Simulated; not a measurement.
Runs of the program on Ac. Symmetry: Fm-3m, No. 225, cubic system. Conventional cell: a = 5.311 Å, b = 5.311 Å, c = 5.311 Å, α = 90.00°, β = 90.00°, γ = 90.00°. Around Ac (site symmetry m-3m) lie 12 Ac at 3.76 Å.

```csv
level,gap on the mesh (eV),pressure (GPa),relaxed volume (Å³/atom)
revPBE,none,0.0,46.91
LDA,none,0.0,40.88
PBE,none,0.0,(a)
PBEsol,none,0.0,42.44
BLYP,none,0.0,49.10
r2SCAN,none,0.0,46.17
RPBE,none,0.0,(b)
```

Alike in all rows: task relaxation of cell and atoms; potentials or basis built-in PAW earlier set; no spin polarisation; cell relaxed; k mesh 9 × 9 × 9; cutoff (eV) 590; smearing fermi-dirac 0.05 eV.

Task: Estimate the missing entries.

Result: (a) 45.53; (b) 47.46.

Caveats: the plane-wave basis is chosen anew once the cell has moved, so the energies of steps on either side of that aren't comparable; spin-orbit coupling is left out, which moves the levels of the heavy elements; the PAW data sets come from PBE, with cores solved anew for the run's functional, which leaves a small shift of forces and pressure (some runs); the volume moved by over 15 % (some runs); the magnetic or orbital state may not be the lowest (some runs).

A k mesh can miss the band edges, and the runs leave out spin-orbit coupling on Ac.

A gap of «none» marks a metal or a gap under the smearing width.

Wall times: PBEsol cell relaxation, 9.2 s; RPBE cell relaxation, 9.4 s; LDA cell relaxation, 10 s; revPBE cell relaxation, 10 s; PBE cell relaxation, 10 s; BLYP cell relaxation, 11 s; r2SCAN cell relaxation, 19 s. They ran on 2 threads of Arm Neoverse V1. This isn't a like-for-like benchmark. The hosts were shared, so the times are rough. The program was a development build.
